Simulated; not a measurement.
Relativistic treatment of CuPd

```xyz
2
Lattice="2.9880 0.0000 0.0000 0.0000 2.9880 0.0000 0.0000 0.0000 2.9880" Properties=species:S:1:pos:R:3 pbc="T T T"
Cu    0.0000    0.0000    0.0000
Pd    1.4940    1.4940    1.4940
```

Atom numbers follow the list: Cu1, Pd2.

The cell is COD entry 9008813, as deposited and not checked against the literature; nothing was relaxed.

Spin polarisation is left out, and whether a magnetic state lies lower isn't shown here.

One fixed cell is solved with PBE by full-potential LAPW under different relativistic treatments. Pressure is positive in compression.

Settings: a Γ-centred 14×14×14 k mesh, Fermi–Dirac smearing of 0.03 eV, basis error target 1 meV/atom, no spin polarisation.

| setting | P (GPa) |
| --- | --- |
| scalar-relativistic | 4.35 |
| non-relativistic | 11.14 |
| with spin–orbit coupling | 4.35 |
| scalar-relativistic, point nuclei | 4.35 |

Run times: 4 timed runs behind this (inputs of 2 atoms) took 20 s to 3.4 min of wall time each, on one thread (processor not recorded). The program was a development build.
